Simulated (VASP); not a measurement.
Set up this calculation in VASP 6.6.1, as the native input.

```yaml
Task: relaxation of cell and atoms
Functional: PW91
Potentials_or_basis: VASP PAW PBE potentials, release 64 (Sc_sv, Al)
Cutoff: 600 eV
k_mesh: 8 × 8 × 8
Occupations: fermi-dirac, width 0.05 eV
Spin: no spin polarisation
Further_INCAR_settings: ALGO = Normal; EDIFF = 1e-07; IBRION = 2; EDIFFG = -0.02; NSW = 60; ISIF = 3
```

The structure of ScAl lies in POSCAR:

```
ScAl
1.0
    3.3703489700      0.0000000000      0.0000000000
    0.0000000000      3.3703489700      0.0000000000
    0.0000000000      0.0000000000      3.3703489700
Sc Al
1 1
Direct
    0.5000000000      0.5000000000      0.5000000000
    0.0000000000      0.0000000000      0.0000000000
```

The cell comes from a database or a generator and needn't be the stable form of this composition.

One way to write it, as run:

INCAR

```
SYSTEM = ScAl
PREC = Accurate
ENCUT = 600
EDIFF = 1E-7
ISMEAR = -1
SIGMA = 0.05
LREAL = .FALSE.
LASPH = .TRUE.
NELM = 60
ALGO = Normal
ISIF = 3
LWAVE = .FALSE.
LCHARG = .FALSE.
GGA = 91
IBRION = 2
NSW = 60
EDIFFG = -0.02
```

KPOINTS

```
regular mesh
0
G
  8 8 8
  0 0 0
```

Potentials or basis: VASP PAW PBE potentials, release 64 (Sc_sv, Al).

Run with:

```console
$ cat potpaw_PBE.64/Sc_sv/POTCAR potpaw_PBE.64/Al/POTCAR > POTCAR
$ mpirun -np 1 vasp_std > vasp.out
```

It gave:

| Property | Result |
| --- | --- |
| Relaxed volume | 19.30 Å³/atom |
| Relaxed cell | a = 3.379 Å, b = 3.379 Å, c = 3.379 Å, α = 90.00°, β = 90.00°, γ = 90.00° |
| Space group after relaxing (to 0.05 Å) | Pm-3m (No. 221) |
| Energy gained by relaxing | 0.3 meV/atom |
| Ionic steps | 3 |
| Pressure after relaxing | 0.0 GPa |
| Band gap on the k mesh | none (metal or under the smearing width) |

Caveat: the PAW data sets were made with another functional, which shifts forces and pressure a little.

Run time: 26 s on 1 thread of Intel(R) Xeon(R) Platinum 8488C (Sapphire Rapids), on a shared host, peak memory 0.17 GiB.
